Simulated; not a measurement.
# MgTe (P6_3mc): notebook

Runs on MgTe. Level: PBEsol. Tasks: single point, equation of state.

All numbers are computed with an electronic-structure code; they aren't measurements. Logs are shortened: lines on timing, memory, paths and dates and some standing lists are left out, and cuts for length are marked.

### 1 The crystal as given

The structure is hexagonal, space group P6_3mc (No. 186). The conventional cell has a = 4.520 Å, b = 4.520 Å, c = 7.330 Å, α = 90.00°, β = 90.00°, γ = 120.00°. Around Te (site symmetry 3m) lie 4 Mg at 2.74 to 2.82 Å. Around Mg (site symmetry 3m) lie 4 Te at 2.74 to 2.82 Å.

### 2 Single point, PBEsol, 30.48 Å³/atom (volume scaled by 0.94)

Contents of input.yaml:

```yaml
crystal:
  lattice:
    - [4.4277292114, 0.0, 0.0]
    - [-2.2138646057, 3.8345259781, 0.0]
    - [0.0, 0.0, 7.1803661769]
  atoms:
    - { symbol: Te, position: [0.6666666667, 0.3333333333, 0.885] }
    - { symbol: Te, position: [0.3333333333, 0.6666666667, 0.385] }
    - { symbol: Mg, position: [0.6666666667, 0.3333333333, 0.5] }
    - { symbol: Mg, position: [0.3333333333, 0.6666666667, 0.0] }
kpoints:
  mp_grid: { grid: [7, 7, 4] }
scf:
  occupations: { method: fermi_dirac, width: 0.05 }
hamiltonian:
  xc: pbesol
  pseudopotentials: { kind: all_electron, lapw: { basis_error: 0.002 } }
output:
  forces: true
  stress: true
  eigenvalues: true
```

Potentials or basis: all-electron LAPW, scalar-relativistic.

Run with:

```sh
$ dft run input.yaml --threads 2 --pin off --max-ram 6144MiB --backend cpu --events-out ev --progress --plain --runs-dir out
```

The log of the run:

```text
Warning: RAYON_NUM_THREADS=2 ignored (pool sized by the plan → 2); use --threads N
LAPW: plane waves up to 7.303 Å⁻¹, error target 2.0e-3 eV per atom; small_component_spin mean_spin; Mg in spheres of 1.224 Å, 10 of its electrons in bands, Dirac shells []; Te in spheres of 1.463 Å, 24 of its electrons in bands, Dirac shells [] (how accurate: hamiltonian.pseudopotentials.lapw.basis_error, Limitations)
Engine: dft, aarch64-unknown-linux-gnu
Pseudopotentials: kind: all_electron
Pseudopotential: Te, LAPW, valence charge 24, lapw/all_electron/scalar/gaussian/Te, Koelling and Harmon's equation, gaussian nucleus
Pseudopotential: Mg, LAPW, valence charge 10, lapw/all_electron/scalar/gaussian/Mg, Koelling and Harmon's equation, gaussian nucleus
Functional definition: PBEsol
  exchange = pbesol_x
  correlation = pbesol_c
Crystal: 4 atoms, lattice volume = 121.910 Å³
Basis set: ecut = 203.1990471339176 eV, 785 PW (Γ), exchange–correlation at level 2
Bands: 41, of which v1, the nominal top of the filled ones, is band 34 counted from 1 (33 counted from 0)
Symmetry: 12 space group operations
Space group: P63mc (ITA 186), of the structure as read, at distance tolerance 5.0e-5 Å
k-points: 24 of 196 (time reversal used)
Non-local potential: Te, projectors of the file, none
Non-local potential: Mg, projectors of the file, none
Initial density: superposition of atomic densities (chi_scale 0.1, normalization cell, long waves kept (reshape's long-wave potential 0.00 eV rms))
Initial wavefunctions: plane waves of lowest kinetic energy (no species holds an atomic orbital)
Functional: x = pbesol(κ = 0.804, μ = 0.12345679012345678), c = pbesol(β = 0.046)
iter 1 solved again at ethr=1.71e-3 eV; its pass at ethr=1.00e-1 eV (dr2=1.16e0 eV) is discarded
SCF iter   1: F=—  HF=-380494.673828 eV  |F-HF|=—  |Δ(HF+E_count)|=         —  Δρ=2.22e-2  dr2=1.17e0  ethr=1.71e-3  ⟨swp⟩=2.0  Hψ=6557  notcnv=0
preconditioner: auto → Resta (q_TF=auto, 2.475 Å⁻¹)  ε∞=3.0  [insulator: Δε(μ)=2.997 eV  Ē_g=9.497 eV  σ=0.050 eV  W_gap=1.00  n_scr=34 (ndim 8)  ℏωp=13.5 eV  f_vac=0.074  D(μ)=0.00/eV (n_scr^D=0)  ε∞_Penn≈3.0]
SCF iter   2: F=—  HF=-380494.402499 eV  |F-HF|=—  |Δ(HF+E_count)|=   2.71e-1  Δρ=1.24e-2  dr2=3.57e-1  ethr=1.71e-3  ⟨swp⟩=2.1  Hψ=3002  notcnv=0
iter 3 solved again at ethr=3.52e-5 eV; its pass at ethr=5.26e-4 eV (dr2=2.39e-2 eV) is discarded
SCF iter   3: F=—  HF=-380494.339588 eV  |F-HF|=—  |Δ(HF+E_count)|=   6.29e-2  Δρ=3.05e-3  dr2=2.39e-2  ethr=3.52e-5  ⟨swp⟩=2.0  Hψ=4935  notcnv=0
SCF iter   4: F=—  HF=-380494.342578 eV  |F-HF|=—  |Δ(HF+E_count)|=         —  Δρ=5.74e-4  dr2=4.44e-4  ethr=3.52e-5  ⟨swp⟩=2.0  Hψ=2856  notcnv=0
the basis was enlarged: its passes take 353.5 KiB over the memory plan, 2 of 2 planned eigensolver slots
SCF iter   5: F=—  HF=-380494.341115 eV  |F-HF|=—  |Δ(HF+E_count)|=   1.46e-3  Δρ=2.31e-4  dr2=1.08e-4  ethr=6.54e-7  ⟨swp⟩=3.0  Hψ=2974  notcnv=0
SCF iter   6: F=—  HF=-380494.341265 eV  |F-HF|=—  |Δ(HF+E_count)|=   1.50e-4  Δρ=8.88e-5  dr2=1.79e-5  ethr=1.59e-7  ⟨swp⟩=3.0  Hψ=2964  notcnv=0
SCF iter   7: F=—  HF=-380494.341299 eV  |F-HF|=—  |Δ(HF+E_count)|=   3.39e-5  Δρ=2.28e-5  dr2=1.33e-6  ethr=2.64e-8  ⟨swp⟩=3.0  Hψ=3007  notcnv=0
SCF iter   8: F=-380494.341301 eV  HF=-380494.341301 eV  |F-HF|=5.88e-8  |Δ(HF+E_count)|=   2.35e-6  Δρ=5.88e-6  dr2=6.06e-8  ethr=1.96e-9  ⟨swp⟩=3.0  Hψ=3024  notcnv=0
SCF 1 converged in 8 iterations: F = -380494.341301 eV  dr2 = 6.06e-8
SCF converged after 8 iterations
Free energy (F): -380494.341301 eV
Harris-Foulkes:  -380494.341301 eV  (|F-HF|=5.88e-8)
Internal energy: -380494.341301 eV  (E = F + TS)
E sigma→0 (E₀):  -380494.341301 eV
Fermi energy:    7.753690 eV
--- Per-component energies (eV) ---
  E_band       = -3054.743939
  E_kinetic    = 401217.054143
  E_xc         = -10297.662010
  E_electrostatic = -771413.733434  (all electrons and nuclei)
  E_smearing   = -0.000000  (= −TS)
  E_closure    = 0.000000  (closes the sum)
  E_atoms      = -380480.728378  (free atoms, spherical and without spin; not in F)
  Σ components = -380494.341301   (vs F -380494.341301, Δ=0.00e0)
  Basis errors (estimates in eV, not in F): energy 8.9e-4 per atom: plane waves 8.1e-4 (4.9e-4 summed), levels above the bands 3.7e-44, relativity 1.5e-8, radial functions 8.0e-5, core shells 1.2e-9; eigenvalues (radial functions only) 1.8e-6; not estimated: angular momenta, meshes, grids; target (lapw.basis_error) 2.0e-3; muffin-tin radii Mg 1.224 Å, Te 1.463 Å
--- Forces (eV/Å), atoms counted from 1 ---
  atom   1  Te    -0.00000000    -0.00000000    -0.26105294
  atom   2  Te     0.00000000     0.00000000    -0.26105294
  atom   3  Mg     0.00000000     0.00000000     0.26103728
  atom   4  Mg    -0.00000000    -0.00000000     0.26103728
  max |Σ_I F_I| component: 3.13e-5 eV/Å
--- Stress (GPa, compression-positive) ---
        4.629380       0.000000       0.000000
       -0.000000       4.629380      -0.000000
        0.000000      -0.000000       2.753854
  P = ⅓ Tr σ = 4.0042 GPa (40.042 kbar)
--- Band table (eV; the first three rows and the last of 24) ---
  k-point 0: bands = ["-151.2685", "-151.2685", "-101.3758", "-101.3758", "-101.3758", "-101.3758", "-101.3723", "-101.3723", "-68.3239", "-68.3239", "-35.2764", "-35.2762", "-35.2730", "-35.2730", "-35.2730", "-35.2730", "-28.8439", "-28.8439", "-28.8439", "-28.8439", "-28.8382", "-28.8378", "-28.8295", "-28.8295", "-28.8287", "-28.8287", "-4.3601", "-3.6046", "2.6863", "5.6803", "5.6803", "6.2257", "6.2257", "6.3809", "9.1001", "9.3557", "11.6107", "11.6107", "12.0672", "12.6375", "12.6375"]
  k-point 1: bands = ["-151.2685", "-151.2685", "-101.3758", "-101.3758", "-101.3758", "-101.3758", "-101.3723", "-101.3723", "-68.3239", "-68.3239", "-35.2764", "-35.2762", "-35.2730", "-35.2730", "-35.2730", "-35.2730", "-28.8439", "-28.8439", "-28.8439", "-28.8439", "-28.8381", "-28.8378", "-28.8294", "-28.8294", "-28.8289", "-28.8289", "-4.2668", "-3.7372", "3.0808", "5.4897", "5.7529", "5.7529", "6.1376", "6.1376", "9.5297", "9.8252", "11.6294", "11.6294", "11.8352", "12.3159", "12.3159"]
  k-point 2: bands = ["-151.2685", "-151.2685", "-101.3758", "-101.3758", "-101.3758", "-101.3758", "-101.3723", "-101.3723", "-68.3239", "-68.3239", "-35.2763", "-35.2763", "-35.2730", "-35.2730", "-35.2730", "-35.2730", "-28.8439", "-28.8439", "-28.8439", "-28.8439", "-28.8379", "-28.8379", "-28.8291", "-28.8291", "-28.8291", "-28.8291", "-4.0210", "-4.0210", "4.1224", "4.1224", "5.9375", "5.9375", "5.9375", "5.9375", "9.9489", "9.9489", "11.8514", "11.8514", "11.8514", "11.8514", "12.5671"]
  k-point 23: bands = ["-151.2685", "-151.2685", "-101.3758", "-101.3758", "-101.3758", "-101.3758", "-101.3723", "-101.3723", "-68.3239", "-68.3239", "-35.2762", "-35.2762", "-35.2731", "-35.2731", "-35.2730", "-35.2730", "-28.8444", "-28.8444", "-28.8437", "-28.8437", "-28.8373", "-28.8373", "-28.8292", "-28.8292", "-28.8290", "-28.8290", "-3.4407", "-3.4407", "2.9746", "2.9746", "4.1517", "4.1517", "5.5959", "5.5959", "10.2062", "10.2062", "11.5039", "11.5039", "12.8382", "12.8382", "13.3179"]
```

Wall time 21 s (2 threads of Arm Neoverse V1, shared host); peak memory 0.37 GiB.

Results:

```
Free energy            : -380494.3413 eV
Pressure               : 4.0 GPa
Largest force          : 0.261 eV/Å
Band gap on the k mesh : 2.72 eV, direct
```

Caveat: spin-orbit coupling is left out, which moves the levels of the heavy elements; an odd mesh through Γ misses points on the zone boundary, where band edges often lie.

### 3 Single point, PBEsol, 31.13 Å³/atom (volume scaled by 0.96)

input.yaml, as its differences from that of step 2:

```diff
@@ -2,5 +2,5 @@
   lattice:
-    - [4.4277292114, 0.0, 0.0]
-    - [-2.2138646057, 3.8345259781, 0.0]
-    - [0.0, 0.0, 7.1803661769]
+    - [4.4589114304, 0.0, 0.0]
+    - [-2.2294557152, 3.8615305719, 0.0]
+    - [0.0, 0.0, 7.2309338019]
   atoms:
```

Potentials or basis: all-electron LAPW, scalar-relativistic.

Run with:

```sh
$ dft run input.yaml --threads 2 --pin off --max-ram 6144MiB --backend cpu --events-out ev --progress --plain --runs-dir out
```

It took 20 s on 2 threads of Arm Neoverse V1, shared host; peak memory 0.36 GiB.

Results (log left out):

| Quantity | Value |
| --- | --- |
| Free energy | -380494.3973 eV |
| Pressure | 3.0 GPa |
| Largest force | 0.248 eV/Å |
| Band gap on the k mesh | 2.62 eV, direct |

Caveat: spin-orbit coupling is left out, which moves the levels of the heavy elements; an odd mesh through Γ misses points on the zone boundary, where band edges often lie.

### 4 Single point, PBEsol, 31.77 Å³/atom (volume scaled by 0.98)

input.yaml, as its differences from that of step 3:

```diff
@@ -2,5 +2,5 @@
   lattice:
-    - [4.4589114304, 0.0, 0.0]
-    - [-2.2294557152, 3.8615305719, 0.0]
-    - [0.0, 0.0, 7.2309338019]
+    - [4.4896635155, 0.0, 0.0]
+    - [-2.2448317577, 3.8881626588, 0.0]
+    - [0.0, 0.0, 7.2808038868]
   atoms:
```

Run with:

```sh
$ dft run input.yaml --threads 2 --pin off --max-ram 6144MiB --backend cpu --events-out ev --progress --plain --runs-dir out
```

Run time: 19 s. Hardware: 2 threads of Arm Neoverse V1, shared host; peak memory 0.36 GiB.

The run converged. Its results:

* Free energy: -380494.4372 eV
* Pressure: 2.0 GPa
* Largest force: 0.236 eV/Å
* Band gap on the k mesh: 2.53 eV, direct

Caveat: spin-orbit coupling is left out, which moves the levels of the heavy elements; an odd mesh through Γ misses points on the zone boundary, where band edges often lie.

### 5 Single point, PBEsol, 32.42 Å³/atom

input.yaml, as its differences from that of step 4:

```diff
@@ -2,5 +2,5 @@
   lattice:
-    - [4.4896635155, 0.0, 0.0]
-    - [-2.2448317577, 3.8881626588, 0.0]
-    - [0.0, 0.0, 7.2808038868]
+    - [4.52, 0.0, 0.0]
+    - [-2.26, 3.9144348251, 0.0]
+    - [0.0, 0.0, 7.33]
   atoms:
```

Run with:

```sh
$ dft run input.yaml --threads 2 --pin off --max-ram 6144MiB --backend cpu --events-out ev --progress --plain --runs-dir out
```

Run time: 19 s. Hardware: 2 threads of Arm Neoverse V1, shared host; peak memory 0.36 GiB.

It converged, with:

```yaml
Free_energy: -380494.4625 eV
Pressure: 1.1 GPa
Largest_force: 0.225 eV/Å
Band_gap_on_the_k_mesh: 2.43 eV, direct
```

Caveat: spin-orbit coupling is left out, which moves the levels of the heavy elements.

### 6 Single point, PBEsol, 33.07 Å³/atom (volume scaled by 1.02)

input.yaml, as its differences from that of step 5:

```diff
@@ -2,5 +2,5 @@
   lattice:
-    - [4.52, 0.0, 0.0]
-    - [-2.26, 3.9144348251, 0.0]
-    - [0.0, 0.0, 7.33]
+    - [4.5499346472, 0.0, 0.0]
+    - [-2.2749673236, 3.94035899, 0.0]
+    - [0.0, 0.0, 7.3785444611]
   atoms:
```

Potentials or basis: all-electron LAPW, scalar-relativistic.

Run with:

```sh
$ dft run input.yaml --threads 2 --pin off --max-ram 6144MiB --backend cpu --events-out ev --progress --plain --runs-dir out
```

Wall time 19 s (2 threads of Arm Neoverse V1, shared host); peak memory 0.36 GiB.

Results (log left out):

| Property | Result |
| --- | --- |
| Free energy | -380494.4746 eV |
| Pressure | 0.4 GPa |
| Largest force | 0.214 eV/Å |
| Band gap on the k mesh | 2.35 eV, direct |

Caveat: spin-orbit coupling is left out, which moves the levels of the heavy elements.

### 7 Single point, PBEsol, 33.72 Å³/atom (volume scaled by 1.04)

input.yaml, as its differences from that of step 6:

```diff
@@ -2,5 +2,5 @@
   lattice:
-    - [4.5499346472, 0.0, 0.0]
-    - [-2.2749673236, 3.94035899, 0.0]
-    - [0.0, 0.0, 7.3785444611]
+    - [4.5794805053, 0.0, 0.0]
+    - [-2.2897402526, 3.9659464537, 0.0]
+    - [0.0, 0.0, 7.42645843]
   atoms:
```

Run with:

```sh
$ dft run input.yaml --threads 2 --pin off --max-ram 6144MiB --backend cpu --events-out ev --progress --plain --runs-dir out
```

It took 19 s on 2 threads of Arm Neoverse V1, shared host; peak memory 0.36 GiB.

Results (log left out):

| Item | Value |
| --- | --- |
| Free energy | -380494.4748 eV |
| Pressure | -0.3 GPa |
| Largest force | 0.204 eV/Å |
| Band gap on the k mesh | 2.26 eV, direct |

Caveat: spin-orbit coupling is left out, which moves the levels of the heavy elements.

### 8 Single point, PBEsol, 34.37 Å³/atom (volume scaled by 1.06)

input.yaml, as its differences from that of step 7:

```diff
@@ -2,5 +2,5 @@
   lattice:
-    - [4.5794805053, 0.0, 0.0]
-    - [-2.2897402526, 3.9659464537, 0.0]
-    - [0.0, 0.0, 7.42645843]
+    - [4.6086499573, 0.0, 0.0]
+    - [-2.3043249787, 3.9912079402, 0.0]
+    - [0.0, 0.0, 7.4737619884]
   atoms:
```

Run with:

```sh
$ dft run input.yaml --threads 2 --pin off --max-ram 6144MiB --backend cpu --events-out ev --progress --plain --runs-dir out
```

It took 20 s on 2 threads of Arm Neoverse V1, shared host; peak memory 0.36 GiB.

It converged, with:

```
Free energy            : -380494.4641 eV
Pressure               : -1.0 GPa
Largest force          : 0.194 eV/Å
Band gap on the k mesh : 2.18 eV, direct
```

Caveat: spin-orbit coupling is left out, which moves the levels of the heavy elements.

### 9 Equation of state, PBEsol

Potentials or basis: all-electron LAPW, scalar-relativistic.

No new run: the results of the series are fitted here.

What came out:

```
Equilibrium volume                        : 33.40 Å³/atom
Bulk modulus at fixed shape and positions : 36 GPa
Pressure derivative of the bulk modulus   : 4.1
```

Energy against volume, from the lowest point:
```csv
volume (Å³/atom),energy (meV/atom)
30.477,33.37
31.126,19.37
31.774,9.39
32.423,3.06
33.071,0.04
33.720,0.00
34.368,2.67
```

Caveat: the cell was scaled at fixed shape and fractional positions, which overstates the stiffness of a crystal with free parameters, most of all of layers and chains. Spin-orbit coupling is left out, which matters for the levels of Te.
